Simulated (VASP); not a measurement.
The system is LaTe.

```
CELL_PARAMETERS angstrom
0.00000 3.21800 3.21800
3.21800 0.00000 3.21800
3.21800 3.21800 0.00000
ATOMIC_POSITIONS crystal
La 0.00000 0.00000 0.00000
Te 0.50000 0.50000 0.50000
```

```yaml
Program: VASP 6.6.1
Task: relaxation of cell and atoms
Functional: BLYP
Dispersion: D4
Potentials_or_basis: VASP PAW PBE potentials, release 64 (La, Te)
Cutoff: 600 eV
k_mesh: 7 × 7 × 7
Occupations: fermi-dirac, width 0.05 eV
Spin: no spin polarisation
```

At the start: pressure 1.1 GPa; volume 33.32 Å³/atom.

Problem. How do energy, volume and symmetry change on relaxing?

Solution. Over 3 steps the energy falls by 2.2 meV/atom and the volume is 33.98 Å³/atom (+2.0 %); space group Fm-3m (No. 225, to 0.05 Å).

The path:
```
step  energy change (eV)  largest force (eV/Å)  pressure (GPa)  volume (Å³)
   1              0.0000                0.0000            1.12        66.65
   2             -0.0022                0.0000           -0.77        68.91
   3             -0.0045                0.0000            0.01        67.96
```

Final structure:
```
La Te
1.0
     0.00000    3.23890    3.23890
     3.23890    0.00000    3.23890
     3.23890    3.23890    0.00000
La Te
1 1
Direct
  0.00000 0.00000 0.00000
  0.50000 0.50000 0.50000
```

Caveat: the PAW data sets were made with another functional, which shifts forces and pressure a little; pairwise dispersion overbinds metals, which lowers pressure and volume.

Run time: the BLYP+D4 cell relaxation behind this (2 atoms in its input) took 4.1 min on one MPI rank of Intel Xeon Platinum 8488C (Sapphire Rapids). Launch command: `mpirun -np 1 vasp_std > vasp.out`. The host was shared with other jobs, which can slow a run.
